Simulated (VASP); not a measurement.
# BP (P6_3mc) in VASP: further runs

One crystal, BP, is run at these levels: PBE; tasks: single point.

All numbers are computed with VASP 6.6.1; they aren't measurements. Logs are shortened: lines on timing, memory, paths and dates and some standing lists are left out, and cuts for length are marked.

## (1) The crystal as given

Symmetry: P6_3mc, No. 186, hexagonal system. The conventional cell has a = 3.188 Å, b = 3.188 Å, c = 5.290 Å, α = 90.00°, β = 90.00°, γ = 120.00°. P (site symmetry 3m) is surrounded by 4 B at 1.96 to 1.98 Å. B (site symmetry 3m) has 4 P at 1.96 to 1.98 Å as nearest neighbours.

Measurements of this composition are mostly on another form, of space group No. 216.

## (2) Single point, PBE

The input, INCAR:

```
SYSTEM = BP
PREC     = Accurate       ! precision mode
ENCUT    = 700            ! plane-wave cutoff, eV
EDIFF    = 1E-6           ! SCF threshold, eV
ISMEAR   = 0              ! smearing method
SIGMA    = 0.05           ! smearing width, eV
LREAL    = .FALSE.        ! projectors in reciprocal space
LASPH    = .TRUE.         ! aspherical terms in the spheres
NELM     = 100            ! most SCF steps
ALGO     = Normal         ! electronic algorithm
ISIF     = 2              ! what is computed and relaxed
LWAVE    = .FALSE.        ! write WAVECAR
LCHARG   = .FALSE.        ! write CHGCAR
GGA      = PE             ! functional
ADDGRID  = .FALSE.
```

The input, KPOINTS:

```
Automatic mesh
0
G
  4 4 2
  0 0 0
```

The input, POSCAR:

```
BP
1.0
    3.1883156361      0.0000000000      0.0000000000
   -1.5941578181      2.7611623362      0.0000000000
    0.0000000000      0.0000000000      5.2900735300
P B
2 2
Direct
    0.3333333333      0.6666666667      0.3745926600
    0.6666666667      0.3333333333      0.8745926600
    0.3333333333      0.6666666667      0.0004073400
    0.6666666667      0.3333333333      0.5004073400
```

Potentials or basis: VASP PAW PBE potentials, release 64 (P_h, B_h).

Started as:

```console
$ cat potpaw_PBE.64/P_h/POTCAR potpaw_PBE.64/B_h/POTCAR > POTCAR
$ mpirun -np 1 vasp_std > vasp.out
```

OUTCAR:

```text
SYSTEM = BP
   PREC = Accurate
   ENCUT = 700
   EDIFF = 1E-6
   ISMEAR = 0
   LREAL = .FALSE.
   LASPH = .TRUE.
   NELM = 100
   ISIF = 2
   GGA = PE

 Found      8 irreducible k-points:

 Following reciprocal coordinates:
            Coordinates               Weight
  0.000000  0.000000  0.000000      1.000000
  0.250000  0.000000  0.000000      6.000000
  0.500000  0.000000  0.000000      3.000000
  0.250000  0.250000  0.000000      6.000000
  0.000000  0.000000  0.500000      1.000000
  0.250000  0.000000  0.500000      6.000000
   k-points           NKPTS =      8   k-points in BZ     NKDIM =      8   number of bands    NBANDS=     12
   number of dos      NEDOS =    301   number of ions     NIONS =      4
   total plane-waves  NPLWV =  37632
   dimension x,y,z NGX =    28 NGY =   28 NGZ =   48
   dimension x,y,z NGXF=    56 NGYF=   56 NGZF=   96
   ions per type =               2   2
   NGX,Y,Z   is equivalent  to a cutoff of  14.60, 14.60, 15.08 a.u.
   NGXF,Y,Z  is equivalent  to a cutoff of  29.20, 29.20, 30.17 a.u.
 SYSTEM =  BP
   PREC   = accura    normal or accurate (medium, high low for compatibility)
   ISTART =      0    job   : 0-new  1-cont  2-samecut
   ICHARG =      2    charge: 1-file 2-atom 10-const
   ISPIN  =      1    spin polarized calculation?
   LNONCOLLINEAR =      F non collinear calculations
   LSORBIT =      F    spin-orbit coupling
   LASPH  =      T    aspherical Exc in radial PAW
   ENCUT  =  700.0 eV  51.45 Ry    7.17 a.u.   6.88  6.88 11.41*2*pi/ulx,y,z
   NELM   =    100;   NELMIN=  2; NELMDL= -5     # of ELM steps
   EDIFF  = 0.1E-05   stopping-criterion for ELM
   LREAL  =      F    real-space projection
   EDIFFG = 0.1E-04   stopping-criterion for IOM
   NSW    =      0    number of steps for IOM
   IBRION =     -1    ionic relax: 0-MD 1-quasi-New 2-CG
   NFREE  =      0    steps in history (QN), initial steepest desc. (CG)
   ISIF   =      2    stress and relaxation
   ISYM   =      2    0-nonsym 1-usesym 2-fastsym
   POTIM  = 0.5000    time-step for ionic-motion
   TEBEG  =    0.0;   TEEND  =   0.0 temperature during run
   PSTRESS=    0.0 pullay stress
   NELECT =      16.0000    total number of electrons
   NUPDOWN=      -1.0000    fix difference up-down
   EMIN   =  10.00;   EMAX   =-10.00  energy-range for DOS
   EFERMI =   0.00;   METHOD = LEGACY
   ISMEAR =     0;   SIGMA  =   0.05  broadening in eV -4-tet -1-fermi 0-gaus
   EFERMI_NEDOS =   21; number of points for ismear=-14 and -15
   IALGO  =     38    algorithm
   IMIX   =      4    mixing-type and parameters
     AMIX     =   0.40;   BMIX     =  1.00
     AMIX_MAG =   1.60;   BMIX_MAG =  1.00
  volume/ion in A,a.u.               =      11.64        78.57
  Fermi-wavevector in a.u.,A,eV,Ry     =   1.146594  2.166749 17.887292  1.314679
  Thomas-Fermi vector in A             =   2.283278
   LORBIT       =      0    0 simple, 1 ext, 2 COOP (PROOUT), +10 PAW based schemes
   GGA     = PE    functional components
   LHFCALC =     F    Hartree Fock is set to
   AEXX    =    0.0000 exact exchange contribution
   IVDW    =     0    specifies the selected vdW correction
   LEPSILON=     F    determine dielectric tensor
   LRPA    =     F    only Hartree local field effects (RPA)
 non-spin polarized calculation
 Gauss-broadening in eV      SIGMA  =   0.05
  energy-cutoff  :      700.00
  volume of cell :       46.57
 maximum number of plane-waves:      1980
 NGX is ok and might be reduce to    28
   NGX = 13   NGY = 13   NGZ = 23

 number of electron      16.0000000 magnetization

 Free energy of the ion-electron system (eV)
  ---------------------------------------------------
  ext. energy  EPLUGINS =         0.00000000
  ---------------------------------------------------
  free energy    TOTEN  =       -25.62170902 eV

  energy without entropy =      -25.62170902  energy(sigma->0) =      -25.62170902

 E-fermi :   9.0422     XC(G=0): -11.0324

 val. band max:        8.8225080364   @ k =   0.0000   0.0000   0.0000
 cond. band min:       9.9924615534   @ k =   0.5000   0.0000   0.0000
 fundamental gap:      1.1699535170
 Fermi energy:         9.0421725537

 k-point     1 :       0.0000    0.0000    0.0000
  band No.  band energies     occupation
      1      -6.9987      2.00000
      2      -3.7586      2.00000
      3      -0.5652      2.00000
      4       6.6985      2.00000
      5       6.6985      2.00000
      6       8.3784      2.00000
      7       8.8225      2.00000
      8       8.8225      2.00000
      9      11.5588      0.00000
     10      11.5588      0.00000
     11      12.0140      0.00000
     12      12.0270      0.00000

 k-point     2 :       0.2500    0.0000    0.0000
  band No.  band energies     occupation
      1      -6.0004      2.00000
      2      -2.8593      2.00000
      3       0.2138      2.00000
      4       2.8110      2.00000
      5       5.2571      2.00000
      6       5.3211      2.00000
      7       6.9358      2.00000
      8       7.5667      2.00000
      9      10.7445      0.00000
     10      12.8251      0.00000
     11      13.1973      0.00000
     12      14.0754      0.00000

 k-point     3 :       0.5000    0.0000    0.0000
  band No.  band energies     occupation
      1      -3.8377      2.00000
      2      -2.3712      2.00000
      3       0.1835      2.00000
      4       1.5368      2.00000
      5       2.3844      2.00000
      6       4.4593      2.00000
      7       4.5755      2.00000
      8       6.7455      2.00000
      9       9.9925      0.00000
     10      12.5667      0.00000
     11      13.2864      0.00000
     12      13.5453      0.00000

 k-point     4 :       0.2500    0.2500    0.0000
  band No.  band energies     occupation
      1      -4.1596      2.00000
      2      -1.8355      2.00000
      3       0.4220      2.00000
      4       2.1550      2.00000
      5       2.5056      2.00000
      6       2.9104      2.00000
      7       4.9017      2.00000
      8       5.1501      2.00000
      9      10.6134      0.00000
     10      14.2978      0.00000
     11      14.7270      0.00000
     12      15.0418      0.00000

 k-point     5 :       0.0000    0.0000    0.5000
  band No.  band energies     occupation
      1      -5.9134      2.00000
      2      -5.9134      2.00000
      3       3.5599      2.00000
      4       3.5599      2.00000
      5       7.5292      2.00000
      6       7.5292      2.00000
      7       7.5292      2.00000
      8       7.5292      2.00000
      9      12.5107      0.00000
     10      12.5107      0.00000
     11      12.9685      0.00000
     12      12.9685      0.00000

 k-point     6 :       0.2500    0.0000    0.5000
  band No.  band energies     occupation
      1      -4.9386      2.00000
      2      -4.9386      2.00000
      3       3.0965      2.00000
      4       3.0965      2.00000
      5       4.7653      2.00000
      6       4.7653      2.00000
      7       6.2081      2.00000
      8       6.2081      2.00000
      9      11.4441      0.00000
     10      11.4441      0.00000
     11      14.1090      0.00000
     12      14.1090      0.00000

 [... further k-points ...]

------------------------ aborting loop because EDIFF is reached ----------------------------------------

  FORCE on cell =-STRESS in cart. coord.  units (eV):
  Direction    XX          YY          ZZ          XY          YZ          ZX
  --------------------------------------------------------------------------------------
  -------------------------------------------------------------------------------------
  Total        0.7853310      0.7853310      0.1366713     -0.0000000     -0.0000000      0.0000000
  in kB       27.0176977     27.0176977      4.7018936     -0.0000000     -0.0000000      0.0000000
  external PRESSURE =      19.5790964 kB  Pullay stress =       0.0000000 kB

 VOLUME and BASIS-vectors are now :
 -----------------------------------------------------------------------------
  energy-cutoff  :      700.00
  volume of cell :       46.57
      direct lattice vectors                 reciprocal lattice vectors
     3.188315636  0.000000000  0.000000000     0.313645233  0.181083160  0.000000000
    -1.594157818  2.761162336  0.000000000     0.000000000  0.362166319  0.000000000
     0.000000000  0.000000000  5.290073530     0.000000000  0.000000000  0.189033289

 POSITION                                       TOTAL-FORCE (eV/Angst)
 -----------------------------------------------------------------------------------
     -0.00000      1.84077      1.98162         0.000000     -0.000000      0.125978
      1.59416      0.92039      4.62666        -0.000000     -0.000000      0.125978
     -0.00000      1.84077      0.00215        -0.000000     -0.000000     -0.125978
      1.59416      0.92039      2.64719         0.000000      0.000000     -0.125978
 -----------------------------------------------------------------------------------
    total drift:                               -0.000000     -0.000000     -0.000200

  FREE ENERGIE OF THE ION-ELECTRON SYSTEM (eV)
  ---------------------------------------------------
  free  energy   TOTEN  =       -25.6217090248 eV

  energy  without entropy=      -25.6217090248  energy(sigma->0) =      -25.62170902
```

It took 16 s on 1 thread of Intel Xeon Platinum 8375C at 2.90GHz (Ice Lake), shared host; peak memory 0.17 GiB.

These settings aren't checked as converged: the numbers below hold their error.

What came out:

| Item | Value |
| --- | --- |
| Free energy | -25.6217 eV |
| Largest force | 0.126 eV/Å |
| Band gap on the k mesh | 1.17 eV, indirect (least direct gap 2.74 eV) |

Caveat: the k mesh is coarse (spacing up to 0.59 Å⁻¹), so the values aren't converged; the cutoff is under 1.25 times the usual one of these potentials, so pressure, stress and relaxed cells hold a basis-set (Pulay) error.

## (3) Single point, PBE

Changes to INCAR since step 2:

```diff
@@ -2,3 +2,3 @@
 PREC     = Accurate       ! precision mode
-ENCUT    = 700            ! plane-wave cutoff, eV
+ENCUT    = 400            ! plane-wave cutoff, eV
 EDIFF    = 1E-6           ! SCF threshold, eV
```

The input, KPOINTS:

```
Automatic mesh
0
G
  5 5 3
  0 0 0
```

POSCAR is that of step 2.

Potentials or basis: VASP PAW PBE potentials, release 64 (P_h, B_h).

Started as:

```console
$ cat potpaw_PBE.64/P_h/POTCAR potpaw_PBE.64/B_h/POTCAR > POTCAR
$ mpirun -np 1 vasp_std > vasp.out
```

OUTCAR:

```text
SYSTEM = BP
   PREC = Accurate
   ENCUT = 400
   EDIFF = 1E-6
   ISMEAR = 0
   LREAL = .FALSE.
   LASPH = .TRUE.
   NELM = 100
   ISIF = 2
   GGA = PE

 Found     10 irreducible k-points:

 Following reciprocal coordinates:
            Coordinates               Weight
  0.000000  0.000000  0.000000      1.000000
  0.200000  0.000000  0.000000      6.000000
  0.400000  0.000000  0.000000      6.000000
  0.200000  0.200000  0.000000      6.000000
  0.400000  0.200000  0.000000      6.000000
  0.000000  0.000000  0.333333      2.000000
   k-points           NKPTS =     10   k-points in BZ     NKDIM =     10   number of bands    NBANDS=     12
   number of dos      NEDOS =    301   number of ions     NIONS =      4
   total plane-waves  NPLWV =  20736
   dimension x,y,z NGX =    24 NGY =   24 NGZ =   36
   dimension x,y,z NGXF=    48 NGYF=   48 NGZF=   72
   ions per type =               2   2
   NGX,Y,Z   is equivalent  to a cutoff of  12.51, 12.51, 11.31 a.u.
   NGXF,Y,Z  is equivalent  to a cutoff of  25.03, 25.03, 22.63 a.u.
 SYSTEM =  BP
   PREC   = accura    normal or accurate (medium, high low for compatibility)
   ISTART =      0    job   : 0-new  1-cont  2-samecut
   ICHARG =      2    charge: 1-file 2-atom 10-const
   ISPIN  =      1    spin polarized calculation?
   LNONCOLLINEAR =      F non collinear calculations
[... 137 lines left out ...]
  band No.  band energies     occupation
      1      -6.5231      2.00000
      2      -5.1314      2.00000
      3       1.6908      2.00000
      4       5.5723      2.00000
      5       7.1166      2.00000
      6       7.1166      2.00000
      7       8.1142      2.00000
      8       8.1142      2.00000
      9      12.2736      0.00000
     10      12.3382      0.00000
     11      12.3382      0.00000
     12      12.6800      0.00000

 [... further k-points ...]

------------------------ aborting loop because EDIFF is reached ----------------------------------------

  FORCE on cell =-STRESS in cart. coord.  units (eV):
  Direction    XX          YY          ZZ          XY          YZ          ZX
  --------------------------------------------------------------------------------------
  -------------------------------------------------------------------------------------
  Total       -0.5560723     -0.5560723     -0.8076206      0.0000000      0.0000000      0.0000000
  in kB      -19.1305247    -19.1305247    -27.7845271      0.0000000      0.0000000      0.0000000
  external PRESSURE =     -22.0151921 kB  Pullay stress =       0.0000000 kB

 VOLUME and BASIS-vectors are now :
 -----------------------------------------------------------------------------
  energy-cutoff  :      400.00
  volume of cell :       46.57
      direct lattice vectors                 reciprocal lattice vectors
     3.188315636  0.000000000  0.000000000     0.313645233  0.181083160  0.000000000
    -1.594157818  2.761162336  0.000000000     0.000000000  0.362166319  0.000000000
     0.000000000  0.000000000  5.290073530     0.000000000  0.000000000  0.189033289

 POSITION                                       TOTAL-FORCE (eV/Angst)
 -----------------------------------------------------------------------------------
     -0.00000      1.84077      1.98162        -0.000000     -0.000000      0.016405
      1.59416      0.92039      4.62666        -0.000000      0.000000      0.016405
     -0.00000      1.84077      0.00215         0.000000     -0.000000     -0.016405
      1.59416      0.92039      2.64719        -0.000000      0.000000     -0.016405
 -----------------------------------------------------------------------------------
    total drift:                               -0.000000     -0.000001      0.000751

  FREE ENERGIE OF THE ION-ELECTRON SYSTEM (eV)
  ---------------------------------------------------
  free  energy   TOTEN  =       -25.4384649523 eV

  energy  without entropy=      -25.4384649523  energy(sigma->0) =      -25.43846495
```

It used 5.5 s of CPU time on 1 thread of Intel(R) Xeon(R) Platinum 8375C CPU @ 2.90GHz (Ice Lake), with other jobs on the host, which was overloaded at the time.

The run converged, but a check on its numbers failed (symmetry, net force, bounds or a known fault of this set-up), so they aren't taken as properties of the crystal.

Caveat: the k mesh is coarse (spacing up to 0.46 Å⁻¹), so the values aren't converged; the cutoff lies under the usual one of these potentials, so the numbers hold a large basis-set error; an odd mesh through Γ misses points on the zone boundary, where band edges often lie.

## (4) Single point, PBE

Changes to INCAR since step 3:

```diff
@@ -2,3 +2,3 @@
 PREC     = Accurate       ! precision mode
-ENCUT    = 400            ! plane-wave cutoff, eV
+ENCUT    = 800            ! plane-wave cutoff, eV
 EDIFF    = 1E-6           ! SCF threshold, eV
```

The input, KPOINTS:

```
Automatic mesh
0
G
  4 4 2
  0 0 0
```

POSCAR is that of step 3.

Started as:

```console
$ cat potpaw_PBE.64/P_h/POTCAR potpaw_PBE.64/B_h/POTCAR > POTCAR
$ mpirun -np 1 vasp_std > vasp.out
```

It took 20 s on 1 thread of Intel Xeon Platinum 8375C at 2.90GHz (Ice Lake), shared host; peak memory 0.19 GiB.

These settings aren't checked as converged: the numbers below hold their error.

What came out:

```yaml
Free_energy: -25.6312 eV
Largest_force: 0.126 eV/Å
Band_gap_on_the_k_mesh: 1.17 eV, indirect (least direct gap 2.74 eV)
```

Caveat: the k mesh is coarse (spacing up to 0.59 Å⁻¹), so the values aren't converged; the cutoff is under 1.25 times the usual one of these potentials, so pressure, stress and relaxed cells hold a basis-set (Pulay) error.
